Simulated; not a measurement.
**Structure optimisation: iodine, solid I2 (Cmce)**

Method: DFT, revPBE, plane waves (420 eV) with PAW, scalar-relativistic. The PAW files were generated under PBE, with cores re-solved for the functional.

k-point mesh 5×5×2, Fermi-Dirac smearing 0.05 eV, no spin polarisation. Cell and atoms relax.

Starting structure:

```yaml
crystal:
  lattice:
    - [3.57945, -2.34575, 0.0]
    - [3.57945, 2.34575, 0.0]
    - [0.0, 0.0, 9.8014]
  atoms:
    - { symbol: I, position: [0.846, 0.154, 0.11742] }
    - { symbol: I, position: [0.654, 0.346, 0.61742] }
    - { symbol: I, position: [0.154, 0.846, 0.88258] }
    - { symbol: I, position: [0.346, 0.654, 0.38258] }
hamiltonian:
  xc: revpbe
  pseudopotentials:
    kind: paw
    paw:
      I: "pseudopotentials/I.paw"
basis:
  ecutwfc: 420
  fft_grid_basis: typed
kpoints:
  mp_grid: { grid: [5, 5, 2], shift: [0, 0, 0] }
magnetization:
  spin_polarized: false
scf:
  occupations: { method: fermi_dirac, width: 0.05 }
relax:
  max_steps: 60
  f_tol: 0.01
  cell: {}
```

Problem. The pressure at the start is 2.7 GPa. By how much does the volume change?

Solution. From 41.15 to 71.65 Å³ per atom, 74.1 %. The final cell has a = 11.738 Å, b = 4.926 Å, c = 9.914 Å.

Problem. How much energy does the relaxation gain?

Solution. 123.1 meV per atom.

This functional, with no dispersion term, lets the cell expand far past the measured one.

Time and hardware: the revPBE relaxation behind this (4 atoms in its input) took 4.6 min of wall time on one thread (processor not recorded). The program was a development build.
